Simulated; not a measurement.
# Stability checks on a candidate for BeTe

It was relaxed at this level from a cell as deposited in COD.

Computed with DFT PBE, scalar-relativistic, plane waves, PAW. Cutoff 420 eV, Γ-centred 8×8×8 mesh (2-atom cell), Gaussian smearing of 0.02 eV, no spin polarisation.

```
Be Te
1.0
     0.00000    2.83197    2.83197
     2.83197    0.00000    2.83197
     2.83197    2.83197    0.00000
Be Te
1 1
Direct
  0.00000 0.00000 0.00000
  0.25000 0.25000 0.25000
```

Formation energies are uncorrected and refer to the elements' standard structures at the same level.

Question: These tests were run: energy against the elements; random kick, then relaxation without symmetry; phonons on a 4×4×4 q mesh; elastic tensor. What do they show?

Answer:

```tsv
test	result
energy against the elements	−0.361 eV/atom
random kick, then relaxation without symmetry	returns
phonons on a 4×4×4 q mesh	no imaginary mode on the mesh
elastic tensor	least eigenvalue 49 GPa
```

It fails none of these tests. Competing phases weren't compared here.

Spin–orbit coupling, which can matter for Te, is left out. The reference form of Te is held partly by dispersion forces, which this level lacks. The kick test ran on a coarse mesh. The run for the phonons used an 8×8×8 k mesh. The run for the elastic tensor used an 8×8×8 k mesh.

Wall-clock times, where recorded: PBE single point (2 atoms), 1.1 s; PBE cell relaxation (2 runs, 2 atoms), 4.3 to 6.8 s each; PBE elastic-constant run (2 atoms), 60 s; PBE phonon run, 4.5 min. They ran on one thread of Arm Neoverse V2. Each time covers all that its run computed. The hosts were shared, and the program was a development build.
